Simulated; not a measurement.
Two inputs for K2PbS2O8

Cell: a structure deposited in the COD, taken as it stands.

Space group R-3m:H (No. 166); a = 5.4970, c = 20.8640 Å, γ = 120.00°.

| site | Wyckoff | site symmetry | x | y | z |
| --- | --- | --- | --- | --- | --- |
| K | 6c | 3m | 0.0000 | 0.0000 | 0.7983 |
| Pb | 3a | -3m | 0.0000 | 0.0000 | 0.0000 |
| S | 6c | 3m | 0.0000 | 0.0000 | 0.4033 |
| O6 | 6c | 3m | 0.0000 | 0.0000 | 0.3330 |
| O8 | 18h | .m | 0.2960 | 0.1480 | 0.4270 |

One atom of each set is listed; the run and its k-mesh use a cell of 13 atoms with edges of 7.64, 7.64, 7.64 Å.

Reference run. All values are calculated (DFT, PBE, plane waves and PAW, scalar-relativistic, 420 eV cutoff, Γ-centred 5×5×5 k-points, Fermi–Dirac smearing 0.02 eV), not measured.

Question: The input is changed as follows: `scf.initial_density.chi_scale`: not typed → 0.1. What happens to V_zz (10²¹ V/m²) and η?

Answer: 

```json
{"site": "K", "V_zz reference": "-0.24", "η reference": "0.00", "V_zz changed": "-0.24", "η changed": "0.00"}
{"site": "Pb", "V_zz reference": "-16.88", "η reference": "0.00", "V_zz changed": "-16.88", "η changed": "0.00"}
{"site": "S", "V_zz reference": "-0.91", "η reference": "0.00", "V_zz changed": "-0.91", "η changed": "0.00"}
{"site": "O6", "V_zz reference": "12.45", "η reference": "0.00", "V_zz changed": "12.45", "η changed": "0.00"}
{"site": "O8", "V_zz reference": "12.98", "η reference": "0.09", "V_zz changed": "12.98", "η changed": "0.09"}
```

All printed values agree. Mixing, solver and start steer the path to self-consistency, not the state that is reached here. SCF iterations: 7 and 10.

On the reference run: At this cell the principal stresses reach 6 GPa in size with PBE, which can matter for small gradients. The largest force is 1.1 eV/Å, so the atoms aren't at the calculated equilibrium and relaxing them would move these values. Spin–orbit coupling is left out, which by the program's warning shifts gradients at and beside heavy atoms such as Pb by some per cent, and by up to a factor of two.

Of two timed runs behind this (inputs of 13 atoms), the shorter took 17 s of wall time and the longer 22 s, on one thread of Arm Neoverse V2. Launch command: `dft run input.yaml --threads 1 --pin off --max-ram 2560MiB --backend cpu --events-out ev --progress --plain --runs-dir out`. The hosts were shared, and the program was a development build.
